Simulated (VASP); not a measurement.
GaAs:

```
Ga As
1.0
     3.99359    0.00000    0.00000
    -1.99680    3.45855    0.00000
     0.00000    0.00000    6.58611
Ga As
2 2
Direct
  0.33333 0.66667 0.99998
  0.66667 0.33333 0.49998
  0.33333 0.66667 0.37402
  0.66667 0.33333 0.87402
```

Measurements of this composition are mostly on another form, of space group No. 216.

- Program: VASP 6.6.1
- Task: relaxation of cell and atoms
- Functional: LDA
- Potentials or basis: VASP PAW LDA potentials, release 64 (Ga_d, As)
- Cutoff: 600 eV
- k mesh: 12 × 12 × 6
- Occupations: gaussian, width 0.1 eV
- Spin: no spin polarisation

At the start: pressure -2.1 GPa; volume 22.74 Å³/atom.

Problem. Where does the relaxation end?

Solution. Over 7 steps the energy falls by 4.6 meV/atom and the volume is 22.06 Å³/atom (-3.0 %); space group P6_3mc (No. 186, to 0.05 Å).

Step by step:
| step | energy change (eV) | largest force (eV/Å) | pressure (GPa) | volume (Å³) |
| --- | --- | --- | --- | --- |
| 1 | 0.0000 | 0.0009 | -2.10 | 90.97 |
| 2 | -0.0147 | 0.0133 | 0.99 | 87.10 |
| 3 | -0.0183 | 0.0086 | 0.01 | 88.25 |
| 4 | -0.0183 | 0.0084 | -0.06 | 88.31 |
| 5 | -0.0183 | 0.0012 | -0.04 | 88.30 |
| 6 | -0.0183 | 0.0002 | -0.04 | 88.30 |
| 7 | -0.0183 | 0.0020 | 0.03 | 88.26 |

Final structure:
```xyz
4
Lattice="3.9536 0.0000 0.0000 -1.9768 3.4239 0.0000 0.0000 0.0000 6.5201" Properties=species:S:1:pos:R:3 pbc="T T T"
Ga    0.0000    2.2826    0.0003
Ga    1.9768    1.1413    3.2603
As    0.0000    2.2826    2.4382
As    1.9768    1.1413    5.6982
```

Cost: the LDA cell relaxation behind this (4 atoms in its input) took 3.7 min (wall time) on one MPI rank of Intel Xeon 6975P-C (Granite Rapids). Command: `mpirun -np 1 vasp_std > vasp.out`. The host was shared with other jobs, which can slow a run.
